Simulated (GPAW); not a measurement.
The system is BN.

```xyz
2
Lattice="0.0000 1.8130 1.8130 1.8130 0.0000 1.8130 1.8130 1.8130 0.0000" Properties=species:S:1:pos:R:3 pbc="T T T"
N     0.9065    0.9065    0.9065
B     0.0000    0.0000    0.0000
```

The cell is a database's computed one.

- Program: GPAW 26.7.0
- Task: relaxation of cell and atoms
- Functional: PBEsol
- Dispersion: D3(BJ)
- Potentials or basis: PAW data sets generated in the run's folder for this functional
- Cutoff: 800 eV
- Basis: pw
- k mesh: 13 × 13 × 13
- Occupations: fermi-dirac, width 0.05 eV
- Spin: no spin polarisation

At the start: pressure -11.4 GPa; volume 5.96 Å³/atom.

Problem. How do energy, volume and symmetry change on relaxing?

Solution. Over 3 steps the energy falls by 5.0 meV/atom and the volume is 5.78 Å³/atom (-3.0 %); space group F-43m (No. 216, to 0.05 Å).

The path:
| step | energy change (eV) | largest force (eV/Å) | pressure (GPa) | volume (Å³) |
| --- | --- | --- | --- | --- |
| 1 | 0.0000 | 0.0000 | -11.42 | 11.92 |
| 2 | -0.0057 | 0.0000 | -8.13 | 11.81 |
| 3 | -0.0099 | 0.0000 | 0.22 | 11.56 |

Final structure:
```
N B
1.0
     0.00000    1.79440    1.79440
     1.79440    0.00000    1.79440
     1.79440    1.79440    0.00000
N B
1 1
Direct
  0.25000 0.25000 0.25000
  0.00000 0.00000 0.00000
```

Caveat: the real-space grid changes only in steps as the cell moves.

The PBEsol+D3(BJ) cell relaxation behind this (2 atoms in its input) needed 1.7 min of wall time on one thread of Intel Xeon at 2.5 GHz (Skylake/Cascade Lake). The host was shared with other jobs.
